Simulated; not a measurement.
# ZrO2 (Pca2_1): notebook

Aim: see how the results for ZrO2 move with the level of theory and the settings. Levels: PBE+D3(BJ)-ATM, PBE+D4. Tasks: relaxation of cell and atoms.

Program: an electronic-structure code. These are calculated values, not measurements. Logs are shortened: lines on timing, memory, paths and dates and some standing lists are left out, and cuts for length are marked.

## 1. The crystal as given

It takes space group Pca2_1 (No. 29, orthorhombic). The conventional cell has a = 5.260 Å, b = 5.068 Å, c = 5.077 Å, α = 90.00°, β = 90.00°, γ = 90.00°. Zr (site symmetry 1) has 7 O at 2.05 to 2.26 Å as nearest neighbours. O (site symmetry 1) has 4 Zr at 2.11 to 2.26 Å as nearest neighbours. O (site symmetry 1) is surrounded by 3 Zr at 2.05 to 2.15 Å.

Measurements of this composition are mostly on another form, of space group No. 14.

## 2. Relaxation of cell and atoms, PBE+D3(BJ)-ATM

Input file input.yaml:

```yaml
crystal:
  lattice:
    - [5.26, 0.0, 0.0]
    - [0.0, 5.068, 0.0]
    - [0.0, 0.0, 5.077]
  atoms:
    - { symbol: Zr, position: [0.53, 0.733, 0.25] }
    - { symbol: Zr, position: [0.47, 0.267, 0.75] }
    - { symbol: Zr, position: [0.03, 0.267, 0.25] }
    - { symbol: Zr, position: [0.97, 0.733, 0.75] }
    - { symbol: O, position: [0.729, 0.463, 0.5] }
    - { symbol: O, position: [0.271, 0.537, 0.0] }
    - { symbol: O, position: [0.229, 0.537, 0.5] }
    - { symbol: O, position: [0.771, 0.463, 0.0] }
    - { symbol: O, position: [0.861, 0.932, 0.394] }
    - { symbol: O, position: [0.139, 0.068, 0.894] }
    - { symbol: O, position: [0.361, 0.068, 0.394] }
    - { symbol: O, position: [0.639, 0.932, 0.894] }
hamiltonian:
  xc: pbe
  pseudopotentials: { kind: paw }
  dispersion: d3bjatm
kpoints:
  mp_grid: { grid: [5, 5, 5] }
scf:
  occupations: { method: fermi_dirac, width: 0.05 }
output:
  forces: true
  stress: true
  eigenvalues: true
relax:
  f_tol: 0.01
  max_steps: 40
  cell: { stress_tol: 0.05 }
```

Potentials or basis: built-in PAW.

On the command line:

```
> dft run input.yaml --threads 4 --pin off --max-ram 11264MiB --backend cpu --events-out ev --progress --plain --runs-dir out
```

The log of the run:

```text
Warning: RAYON_NUM_THREADS=4 ignored (pool sized by the plan → 4); use --threads N
Engine: dft, aarch64-unknown-linux-gnu
Pseudopotentials: kind: paw
Pseudopotential: Zr, paw, valence charge 12, recommended cutoff 420 eV (normal), Zr.paw
Pseudopotential: O, paw, valence charge 6, recommended cutoff 420 eV (normal), O.paw
Functional definition: PBE
  parameter kappa = 0.804
  parameter beta = 0.06672455060314922
  exchange = pbe_x(kappa = kappa, mu = beta*pi^2/3)
  correlation = pbe_c(beta = beta)
Crystal: 12 atoms, lattice volume = 135.341 Å³
Basis set: ecut = 420 eV, 2629 PW (Γ), exchange–correlation on 72×72×72 points (8 copies of the dense FFT grid, shifted against one another)
Bands: 60, of which v1, the nominal top of the filled ones, is band 48 counted from 1 (47 counted from 0)
Symmetry: 4 space group operations
Space group: Pca21 (ITA 29), of the structure as read, at distance tolerance 5.1e-5 Å
k-points: 27 of 125 (time reversal used)
Non-local potential: Zr, projectors of the file, l = 0: 3, l = 1: 2, l = 2: 2, l = 3: 2
Non-local potential: O, projectors of the file, l = 0: 2, l = 1: 2, l = 2: 1
PAW form: soft (Blöchl's): semilocal exchange-correlation on the pseudo side does not see the compensation charge
PAW one-centre angular grid: Zr, 590 points (default); XC on 64 Gauss nodes
PAW one-centre angular grid: O, 110 points (default); XC on 64 Gauss nodes
Initial density: superposition of atomic densities (neutral atoms: chi_scale 0, normalization atom), corrected by the library's trained network
Initial wavefunctions: pseudopotential atomic-orbital guess
Functional: x = pbe(κ = 0.804, μ = 0.2195149727645171), c = pbe(β = 0.06672455060314922)
SCF iter   1: F=—  HF=-21298.664686 eV  |F-HF|=—  |Δ(HF+E_count)|=         —  Δρ=4.31e-3  dr2=2.10e-2  ethr=1.77e-3  ⟨swp⟩=5.1  Hψ=6207  notcnv=0  defer=2
preconditioner: auto → Resta (q_TF=auto, 2.577 Å⁻¹)  ε∞=4.2  [insulator: Δε(μ)=3.936 eV  Ē_g=16.701 eV  σ=0.050 eV  W_gap=1.00  n_scr=32 (ndim 8)  ℏωp=29.9 eV  f_vac=0.004  D(μ)=0.00/eV (n_scr^D=0)  ε∞_Penn≈4.2]
SCF iter   2: F=—  HF=-21298.661662 eV  |F-HF|=—  |Δ(HF+E_count)|=   3.02e-3  Δρ=2.24e-3  dr2=2.50e-3  ethr=2.19e-5  ⟨swp⟩=2.0  Hψ=3081  notcnv=0  defer=13
SCF iter   3: F=—  HF=-21298.661898 eV  |F-HF|=—  |Δ(HF+E_count)|=   2.36e-4  Δρ=1.07e-3  dr2=7.92e-4  ethr=2.60e-6  ⟨swp⟩=2.0  Hψ=2166  notcnv=0  defer=13
SCF iter   4: F=—  HF=-21298.662151 eV  |F-HF|=—  |Δ(HF+E_count)|=   2.54e-4  Δρ=4.80e-4  dr2=1.60e-4  ethr=8.25e-7  ⟨swp⟩=2.1  Hψ=2531  notcnv=0  defer=13
SCF iter   5: F=—  HF=-21298.662201 eV  |F-HF|=—  |Δ(HF+E_count)|=   4.96e-5  Δρ=1.04e-4  dr2=8.68e-6  ethr=1.66e-7  ⟨swp⟩=2.0  Hψ=2133  notcnv=0  defer=13
SCF iter   6: F=—  HF=-21298.662067 eV  |F-HF|=—  |Δ(HF+E_count)|=   1.34e-4  Δρ=2.10e-5  dr2=4.57e-7  ethr=9.04e-9  ⟨swp⟩=2.4  Hψ=2507  notcnv=0  defer=13
SCF iter   7: F=-21298.662067 eV  HF=-21298.662067 eV  |F-HF|=1.32e-8  |Δ(HF+E_count)|=   4.46e-9  Δρ=3.80e-6  dr2=9.44e-9  ethr=1.04e-10  ⟨swp⟩=9.7  Hψ=6856  notcnv=0
SCF 1 converged in 7 iterations: F = -21298.662067 eV  dr2 = 9.44e-9
relax step   1: F+E_penalty+E_count = -21298.66206681 eV  Δ(F+E_penalty+E_count) = +0.000e0 eV  max|allowed force component| = 1.930e-1 eV/Å  Δτ_max = 0.0000 Å  P = +2.911 GPa  Ω = 135.341 Å³  (7 SCF iters, dr2 threshold 1.00e-7 eV, accepted)
Crystal: 12 atoms, lattice volume = 137.310 Å³
Basis set: ecut = 420 eV, 2649 PW (Γ), exchange–correlation on 72×72×72 points (8 copies of the dense FFT grid, shifted against one another)
Initial density: handed on by an earlier stage of this run
Initial wavefunctions: those handed on with the density
iter 1 solved again at ethr=1.04e-5 eV; its pass at ethr=3.10e-3 eV (dr2=9.97e-3 eV) is discarded
SCF iter   1: F=—  HF=-21298.681786 eV  |F-HF|=—  |Δ(HF+E_count)|=         —  Δρ=3.30e-3  dr2=1.00e-2  ethr=1.04e-5  ⟨swp⟩=1.1  Hψ=7468  notcnv=0
preconditioner: auto → Resta (q_TF=auto, 2.570 Å⁻¹)  ε∞=4.2  [insulator: Δε(μ)=3.860 eV  Ē_g=16.606 eV  σ=0.050 eV  W_gap=1.00  n_scr=32 (ndim 8)  ℏωp=29.7 eV  f_vac=0.005  D(μ)=0.00/eV (n_scr^D=0)  ε∞_Penn≈4.2]
SCF iter   2: F=—  HF=-21298.679841 eV  |F-HF|=—  |Δ(HF+E_count)|=   1.94e-3  Δρ=1.36e-3  dr2=1.90e-3  ethr=1.04e-5  ⟨swp⟩=2.0  Hψ=2478  notcnv=0
SCF iter   3: F=—  HF=-21298.679649 eV  |F-HF|=—  |Δ(HF+E_count)|=   1.92e-4  Δρ=7.31e-4  dr2=5.91e-4  ethr=1.98e-6  ⟨swp⟩=2.3  Hψ=2120  notcnv=0
SCF iter   4: F=—  HF=-21298.679555 eV  |F-HF|=—  |Δ(HF+E_count)|=   9.41e-5  Δρ=1.11e-4  dr2=1.74e-5  ethr=6.16e-7  ⟨swp⟩=2.0  Hψ=2268  notcnv=0
SCF iter   5: F=—  HF=-21298.679568 eV  |F-HF|=—  |Δ(HF+E_count)|=   1.24e-5  Δρ=8.67e-5  dr2=8.74e-6  ethr=1.81e-8  ⟨swp⟩=2.0  Hψ=2456  notcnv=0
SCF iter   6: F=-21298.679567 eV  HF=-21298.679567 eV  |F-HF|=1.87e-7  |Δ(HF+E_count)|=   9.61e-7  Δρ=2.47e-5  dr2=7.00e-7  ethr=1.25e-9  ⟨swp⟩=4.2  Hψ=6595  notcnv=0
SCF 2 converged in 6 iterations: F = -21298.679567 eV  dr2 = 7.00e-7
[... 69 lines left out ...]
iter 1 solved again at ethr=6.45e-9 eV; its pass at ethr=3.10e-3 eV (dr2=6.19e-6 eV) is discarded
SCF iter   1: F=—  HF=-21298.693858 eV  |F-HF|=—  |Δ(HF+E_count)|=         —  Δρ=3.12e-5  dr2=4.37e-8  ethr=6.45e-9  ⟨swp⟩=4.0  Hψ=11171  notcnv=0
SCF iter   2: F=—  HF=-21298.693814 eV  |F-HF|=—  |Δ(HF+E_count)|=   4.37e-5  Δρ=1.57e-5  dr2=1.09e-8  ethr=4.55e-11  ⟨swp⟩=2.0  Hψ=2916  notcnv=0
SCF iter   3: F=—  HF=-21298.693816 eV  |F-HF|=—  |Δ(HF+E_count)|=   2.32e-6  Δρ=6.77e-6  dr2=1.76e-9  ethr=1.14e-11  ⟨swp⟩=2.0  Hψ=2084  notcnv=0
SCF iter   4: F=-21298.693817 eV  HF=-21298.693817 eV  |F-HF|=5.82e-11  |Δ(HF+E_count)|=   5.28e-7  Δρ=2.61e-7  dr2=5.26e-11  ethr=1.00e-12  ⟨swp⟩=4.2  Hψ=6714  notcnv=0
SCF 9 converged in 4 iterations: F = -21298.693817 eV  dr2 = 5.26e-11
relax step   9: F+E_penalty+E_count = -21298.69381690 eV  Δ(F+E_penalty+E_count) = -2.362e-4 eV  max|allowed force component| = 7.898e-4 eV/Å  Δτ_max = 0.0000 Å  P = +0.003 GPa  Ω = 136.885 Å³  stress off target by 4.87e-3 GPa  SCF on the basis re-selected at this cell (its energy is not comparable with the rows above)  (4 SCF iters)
basis re-selected at this cell: Δ(F+E_penalty+E_count) = -2.362e-4 eV, ΔP = +0.002 GPa vs the last step (what re-selecting the basis moved, of the pressure what is left beyond the Pulay correction that the steps carried, after the strain that the cell walked since its last selection, with what the two solves' SCF thresholds leave and, on support functions, any second-order correction that the steps lacked; it is no measure of the basis error at this ecutwfc). This SCF's stress stands 4.87e-3 GPa from its target on what of the cell is left free (relax.cell.stress_tol is 5.00e-2 GPa) and its largest allowed force component is 7.90e-4 eV/Å (relax.f_tol is 1.00e-2 eV/Å): within both
SCF converged after 4 iterations
Free energy (F): -21298.693817 eV
Harris-Foulkes:  -21298.693817 eV  (|F-HF|=5.82e-11)
Internal energy: -21298.693817 eV  (E = F + TS)
E sigma→0 (E₀):  -21298.693817 eV
Fermi energy:    12.974638 eV
--- Per-component energies (eV) ---
  E_band       = -312.705257
  E_kinetic    = 2749.156951
  E_local      = -4760.923064  (includes V_loc(G=0)·N_el)
  E_nonlocal   = 685.807976
  E_hartree    = 1571.792074
  E_xc         = -1246.976709
  E_vxc        = -1530.065978  (∫ρ·V_xc dr)
  E_paw        = -13075.756877  (= ΣΔE_a)
  E_vpaw       = -600.285350  (= ΣTr[D̂ρ^β])
  E_aug_tail   = 0.019887  (compensation charges beyond the density's cutoff)
  E_ewald      = -7218.944311
  E_disp       = -2.869745  (pairwise vdW)
  E_smearing   = -0.000000  (= −TS)
  E_closure    = 0.000000  (closes the sum)
  Σ components = -21298.693817   (vs F -21298.693817, Δ=0.00e0)
--- Forces (eV/Å), atoms counted from 1 ---
  atom   1  Zr     0.00078980    -0.00001107     0.00017532
  atom   2  Zr    -0.00078980     0.00001107     0.00017532
  atom   3  Zr     0.00078980     0.00001107     0.00017532
  atom   4  Zr    -0.00078980    -0.00001107     0.00017532
  atom   5  O     -0.00043382    -0.00011256     0.00031824
  atom   6  O      0.00043382     0.00011256     0.00031824
  atom   7  O     -0.00043382     0.00011256     0.00031824
  atom   8  O      0.00043382    -0.00011256     0.00031824
  atom   9  O     -0.00031065     0.00022333    -0.00049337
  atom  10  O      0.00031065    -0.00022333    -0.00049337
  atom  11  O     -0.00031065    -0.00022333    -0.00049337
  atom  12  O      0.00031065     0.00022333    -0.00049337
  max |Σ_I F_I| component: 7.35e-7 eV/Å
--- Stress (GPa, compression-positive) ---
        0.002811       0.000000      -0.000000
        0.000000       0.004871       0.000000
       -0.000000       0.000000       0.001468
  P = ⅓ Tr σ = 0.0031 GPa (0.031 kbar)
--- Band table (eV; the first three rows and the last of 27) ---
  k-point 0: bands = ["-36.5486", "-36.4903", "-36.4888", "-36.4853", "-15.1262", "-15.1254", "-15.1023", "-14.7186", "-14.6394", "-14.6137", "-14.6104", "-14.5766", "-14.5586", "-14.4414", "-14.4194", "-14.4103", "-6.6117", "-5.5252", "-5.3627", "-5.3521", "-4.6598", "-4.6581", "-4.5956", "-4.4000", "5.9480", "6.0717", "6.1728", "6.5398", "6.7462", "6.7835", "8.1024", "8.1393", "8.2064", "8.3128", "8.6665", "8.8037", "9.0665", "9.1224", "9.2264", "9.5681", "9.6116", "9.9082", "10.0345", "10.1547", "10.3138", "10.8227", "10.9540", "11.0711", "15.4718", "15.4943", "15.6892", "15.9832", "16.0167", "16.3203", "16.4675", "16.7775", "16.9668", "17.3128", "17.4304", "17.4950"]
  k-point 1: bands = ["-36.5425", "-36.4914", "-36.4902", "-36.4889", "-15.0833", "-15.0730", "-15.0727", "-14.7633", "-14.6562", "-14.6292", "-14.6250", "-14.5773", "-14.5341", "-14.4702", "-14.4569", "-14.4341", "-6.4424", "-5.5021", "-5.3714", "-5.3290", "-4.7768", "-4.6511", "-4.6012", "-4.4699", "6.0774", "6.1223", "6.3549", "6.6301", "6.8305", "7.1496", "7.8492", "7.9055", "8.1269", "8.2906", "8.4420", "8.8734", "8.9387", "9.0203", "9.1020", "9.6012", "9.7288", "9.8047", "10.0379", "10.2028", "10.2262", "10.7680", "10.8966", "10.9753", "15.2583", "15.5008", "15.6678", "15.9139", "16.1598", "16.4031", "16.4646", "16.5178", "17.1702", "17.5430", "17.5576", "17.5581"]
  k-point 2: bands = ["-36.5268", "-36.5072", "-36.4897", "-36.4893", "-14.9904", "-14.9750", "-14.9471", "-14.8752", "-14.7575", "-14.6834", "-14.6077", "-14.6068", "-14.5193", "-14.5035", "-14.4934", "-14.4687", "-6.0087", "-5.5175", "-5.4493", "-5.3998", "-4.8356", "-4.6502", "-4.6333", "-4.6154", "6.1854", "6.4102", "6.8850", "6.9583", "7.2685", "7.3892", "7.4576", "7.4691", "7.6469", "8.3115", "8.3677", "8.5274", "8.8259", "9.0806", "9.1580", "9.1921", "9.2199", "9.6478", "10.1606", "10.2469", "10.6082", "10.7543", "10.8133", "10.8381", "15.0685", "15.2710", "15.5678", "15.7188", "16.4263", "16.4884", "16.4948", "16.5470", "17.4716", "17.5641", "17.6324", "17.6337"]
  k-point 26: bands = ["-36.5099", "-36.5043", "-36.5002", "-36.4981", "-15.0999", "-15.0819", "-15.0620", "-15.0308", "-14.5910", "-14.5645", "-14.5368", "-14.5216", "-14.5001", "-14.4855", "-14.4697", "-14.4597", "-5.8079", "-5.6971", "-5.6307", "-5.6017", "-4.6681", "-4.6083", "-4.5958", "-4.5189", "6.7749", "6.9681", "7.0238", "7.0652", "7.1886", "7.2338", "7.3503", "7.4945", "8.1500", "8.3726", "8.5245", "8.5785", "8.8494", "8.9578", "9.1019", "9.3467", "9.5012", "9.6070", "9.6342", "9.8224", "10.0890", "10.2936", "10.3450", "10.5030", "14.9997", "15.2576", "15.2660", "15.5026", "15.9917", "16.1454", "16.2553", "16.4490", "16.8717", "17.1515", "17.2434", "17.5529"]
--- Relaxed structure (7 steps of the walk, 7 accepted, 2 SCFs on fresh bases) ---
  F+E_penalty+E_count = -21298.69381690 eV   max|allowed force component| = 7.898e-4 eV/Å   (the final SCF, on the basis selected at the relaxed cell)
  cell:  # Å, volume = 136.8853 Å³
    - [5.290508355973659, 0.0, 0.0]
    - [0.0, 5.073743001276268, 0.0]
    - [0.0, 0.0, 5.099539657470172]
  atoms:
    - { symbol: Zr, position: [0.5310025765397236, 0.7333191884522271, 0.2521574199231725] }
    - { symbol: Zr, position: [0.46899742346027634, 0.266680811547773, 0.7521574199231723] }
    - { symbol: Zr, position: [0.03100257653972359, 0.266680811547773, 0.2521574199231725] }
    - { symbol: Zr, position: [0.9689974234602764, 0.7333191884522271, 0.7521574199231723] }
    - { symbol: O, position: [0.7302092869355037, 0.46241014848730383, 0.5000309560275898] }
    - { symbol: O, position: [0.26979071306449615, 0.5375898515126962, 3.095602759002388e-5] }
    - { symbol: O, position: [0.23020928693550383, 0.5375898515126962, 0.5000309560275898] }
    - { symbol: O, position: [0.7697907130644962, 0.46241014848730383, 3.095602759002388e-5] }
    - { symbol: O, position: [0.8668784437088233, 0.9311963128389408, 0.3918116240492374] }
    - { symbol: O, position: [0.13312155629117642, 0.06880368716105927, 0.8918116240492373] }
    - { symbol: O, position: [0.3668784437088235, 0.06880368716105927, 0.3918116240492374] }
    - { symbol: O, position: [0.6331215562911763, 0.9311963128389408, 0.8918116240492373] }
```

Wall time 55 s (4 threads of Arm Neoverse V2, shared host); peak memory 0.55 GiB.

What came out:

| Quantity | Value |
| --- | --- |
| Free energy | -21298.6938 eV |
| Relaxed volume | 11.41 Å³/atom |
| Relaxed cell | a = 5.291 Å, b = 5.074 Å, c = 5.100 Å, α = 90.00°, β = 90.00°, γ = 90.00° |
| Space group after relaxing (to 0.05 Å) | Pca2_1 (No. 29) |
| Energy gained by relaxing | 2.6 meV/atom |
| Ionic steps | 9 |
| Pressure after relaxing | 0.0 GPa |
| Band gap on the k mesh | 3.89 eV, indirect (least direct gap 4.06 eV) |

The path:
```csv
step,energy change (eV),largest force (eV/Å),volume (Å³)
1,0.0000,0.2386,135.34
2,-0.0175,0.0962,137.31
3,-0.0218,0.0763,137.09
4,-0.0229,0.1164,136.83
5,-0.0253,0.0270,136.74
6,-0.0250,0.0048,136.83
7,-0.0317,0.0050,136.83
8,-0.0315,0.0008,136.89
9,-0.0317,0.0008,136.89
```

Final structure:
```xyz
12
Lattice="5.2905 0.0000 0.0000 0.0000 5.0737 0.0000 0.0000 0.0000 5.0995" Properties=species:S:1:pos:R:3 pbc="T T T"
Zr    2.8093    3.7207    1.2859
Zr    2.4812    1.3531    3.8357
Zr    0.1640    1.3531    1.2859
Zr    5.1265    3.7207    3.8357
O     3.8632    2.3462    2.5499
O     1.4273    2.7276    0.0002
O     1.2179    2.7276    2.5499
O     4.0726    2.3462    0.0002
O     4.5862    4.7247    1.9981
O     0.7043    0.3491    4.5478
O     1.9410    0.3491    1.9981
O     3.3495    4.7247    4.5478
```

Caveat: odd divisions of the mesh miss points on the zone boundary, where band edges often lie, so the gap on the mesh can be too wide; the plane-wave basis is chosen anew once the cell has moved, so the energies of steps on either side of that aren't comparable; the pressure holds a Pulay correction of +0.7 GPa for the finite cutoff. A k mesh can miss the band edges.

(Continued in part 2 of 2.)
